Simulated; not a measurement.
The system is ZrS.

```xyz
2
Lattice="0.0000 2.6250 2.6250 2.6250 0.0000 2.6250 2.6250 2.6250 0.0000" Properties=species:S:1:pos:R:3 pbc="T T T"
Zr    0.0000    0.0000    0.0000
S     2.6250    2.6250    2.6250
```

Below is the output of the program for this cell. Logs are shortened: lines on timing, memory, paths and dates and some standing lists are left out, and cuts for length are marked.

```text
Warning: RAYON_NUM_THREADS=2 ignored (pool sized by the plan → 2); use --threads N
Engine: dft, x86_64-unknown-linux-gnu
Pseudopotentials: kind: paw
Pseudopotential: Zr, paw, valence charge 12, recommended cutoff 420 eV (normal), Zr.paw
Pseudopotential: S, paw, valence charge 6, recommended cutoff 420 eV (normal), S.paw
Functional definition: PBE
  parameter kappa = 0.804
  parameter beta = 0.06672455060314922
  exchange = pbe_x(kappa = kappa, mu = beta*pi^2/3)
  correlation = pbe_c(beta = beta)
Crystal: 2 atoms, lattice volume = 36.176 Å³
Basis set: ecut = 420 eV, 725 PW (Γ), exchange–correlation on 50×50×50 points (8 copies of the dense FFT grid, shifted against one another)
Bands: 13, of which v1, the nominal top of the filled ones, is band 9 counted from 1 (8 counted from 0)
Symmetry: 48 space group operations
Space group: Fm-3m (ITA 225), of the structure as read, at distance tolerance 3.3e-5 Å
k-points: 35 of 729
Non-local potential: Zr, projectors of the file, l = 0: 3, l = 1: 2, l = 2: 2, l = 3: 2
Non-local potential: S, projectors of the file, l = 0: 2, l = 1: 2, l = 2: 2
PAW form: soft (Blöchl's): semilocal exchange-correlation on the pseudo side does not see the compensation charge
PAW one-centre angular grid: Zr, 590 points (default); XC on 64 Gauss nodes
PAW one-centre angular grid: S, 110 points (default); XC on 64 Gauss nodes
Initial density: superposition of atomic densities (neutral atoms: chi_scale 0, normalization atom), corrected by the library's trained network
Initial wavefunctions: pseudopotential atomic-orbital guess
Functional: x = pbe(κ = 0.804, μ = 0.2195149727645171), c = pbe(β = 0.06672455060314922)
SCF iter   1: F=—  HF=-5088.679838 eV  |F-HF|=—  |Δ(HF+E_count)|=         —  Δρ=2.44e-3  dr2=1.24e-3  ethr=1.77e-3  ⟨swp⟩=5.9  Hψ=5696  notcnv=0
automatic band count: the SCF goes on with 17 bands, as 13 were too few: the levels above may hold too much charge
preconditioner: auto → none  [insulator: Δε(μ)=0.116 eV  Ē_g=11.458 eV  σ=0.021 eV  W_gap=0.67  n_scr=14 (ndim 8)  ℏωp=19.5 eV  f_vac=0.000  D(μ)=3.22/eV (n_scr^D=50)  ε∞_Penn≈3.9]
SCF iter   2: F=—  HF=-5088.677495 eV  |F-HF|=—  |Δ(HF+E_count)|=   2.34e-3  Δρ=1.20e-3  dr2=3.61e-4  ethr=6.91e-6  ⟨swp⟩=2.4  Hψ=1176  notcnv=0  defer=52
SCF iter   3: F=—  HF=-5088.677598 eV  |F-HF|=—  |Δ(HF+E_count)|=   1.03e-4  Δρ=4.54e-4  dr2=8.00e-5  ethr=2.01e-6  ⟨swp⟩=2.0  Hψ=907  notcnv=0  defer=52
SCF iter   4: F=—  HF=-5088.677602 eV  |F-HF|=—  |Δ(HF+E_count)|=   3.62e-6  Δρ=1.41e-4  dr2=6.66e-6  ethr=4.44e-7  ⟨swp⟩=2.9  Hψ=808  notcnv=0  defer=52
SCF iter   5: F=—  HF=-5088.677600 eV  |F-HF|=—  |Δ(HF+E_count)|=   1.85e-6  Δρ=1.80e-5  dr2=1.23e-7  ethr=3.70e-8  ⟨swp⟩=2.5  Hψ=747  notcnv=0  defer=52
SCF iter   6: F=-5088.677600 eV  HF=-5088.677600 eV  |F-HF|=8.87e-10  |Δ(HF+E_count)|=   3.43e-8  Δρ=1.73e-6  dr2=1.37e-9  ethr=5.56e-10  ⟨swp⟩=10.3  Hψ=3273  notcnv=0
SCF 1 converged in 6 iterations: F = -5088.677600 eV  dr2 = 1.37e-9
  greatest PAW one-centre occupation: 0.996 electrons in one spin orbital (limit 2), on the Zr atom at site 0 (counted from 0), in its partial waves of l = 0
SCF converged after 6 iterations
Free energy (F): -5088.677600 eV
Harris-Foulkes:  -5088.677600 eV  (|F-HF|=8.87e-10)
Internal energy: -5088.676889 eV  (E = F + TS)
E sigma→0 (E₀):  -5088.677244 eV
Entropy (-TS):   -0.000711 eV (-0.356 meV/atom)
Fermi energy:    14.579693 eV
--- Per-component energies (eV) ---
  E_band       = -72.678742
  E_kinetic    = 444.278417
  E_local      = -698.812529  (includes V_loc(G=0)·N_el)
  E_nonlocal   = 107.721516
  E_hartree    = 220.360888
  E_xc         = -260.856151
  E_vxc        = -281.338749  (∫ρ·V_xc dr)
  E_paw        = -3554.389591  (= ΣΔE_a)
  E_vpaw       = -85.248698  (= ΣTr[D̂ρ^β])
  E_aug_tail   = 0.000026  (compensation charges beyond the density's cutoff)
  E_ewald      = -1346.979466
  E_smearing   = -0.000711  (= −TS)
  E_closure    = -0.000000  (closes the sum)
  Σ components = -5088.677600   (vs F -5088.677600, Δ=0.00e0)
--- Forces (eV/Å), atoms counted from 1 ---
  atom   1  Zr    -0.00000000     0.00000000     0.00000000
  atom   2  S      0.00000000    -0.00000000    -0.00000000
  max |Σ_I F_I| component: 5.59e-30 eV/Å
--- Stress (GPa, compression-positive) ---
       -1.701721       0.000000       0.000000
        0.000000      -1.701721       0.000000
       -0.000000       0.000000      -1.701721
  P = ⅓ Tr σ = -1.7017 GPa (-17.017 kbar)
--- Band table (eV; the first three rows and the last of 35) ---
  k-point 0: bands = ["-35.4050", "-13.3710", "-13.3710", "-13.3710", "-1.2559", "11.0558", "11.0558", "11.0558", "13.2616", "13.2616", "13.2616", "13.9308", "13.9308", "16.4669", "21.8101", "26.6896", "26.6896"]
  k-point 1: bands = ["-35.4020", "-13.4127", "-13.3745", "-13.3745", "-1.1025", "10.2151", "10.5154", "10.5154", "13.5199", "13.5199", "13.5576", "14.6923", "14.6923", "17.1500", "22.2917", "25.8109", "26.1033"]
  k-point 2: bands = ["-35.3944", "-13.5163", "-13.3835", "-13.3835", "-0.6915", "8.7609", "9.6673", "9.6673", "13.9972", "14.1511", "14.1511", "16.2923", "16.2923", "18.4883", "22.6862", "24.4709", "24.4709"]
  k-point 34: bands = ["-35.3717", "-13.5833", "-13.5406", "-13.4794", "-0.1051", "8.2090", "8.7824", "8.8042", "14.1815", "15.1147", "16.3939", "16.9203", "17.2364", "21.4281", "22.1579", "22.7940", "23.9330"]
```

Write the input and the command behind it.

Single point with PBE, no spin polarisation. The files as run (others can give the same):

input.yaml
```yaml
crystal:
  lattice:
    - [0.0, 2.625, 2.625]
    - [2.625, 0.0, 2.625]
    - [2.625, 2.625, 0.0]
  atoms:
    - { symbol: Zr, position: [0.0, 0.0, 0.0] }
    - { symbol: S, position: [0.5, 0.5, 0.5] }
hamiltonian:
  xc: pbe
  pseudopotentials: { kind: paw }
kpoints:
  mp_grid: { grid: [9, 9, 9] }
scf:
  occupations: { method: gaussian, width: 0.021 }
output:
  forces: true
  stress: true
  eigenvalues: true
  write_density: true
  write_potential: true
  elf: true
  volumetric_format: npy
```

Potentials or basis: built-in PAW.
Launch:
```console
$ dft run input.yaml --threads 2 --pin off --max-ram 5632MiB --backend cpu --events-out ev --progress --plain --runs-dir out
```

Time and hardware: a run of the PBE single point behind this (2 atoms in its input) needed 1.1 s (wall time) on 2 threads of Arm Neoverse V1, with a peak memory of 0.3 GiB. The host was shared, and the program was a development build.
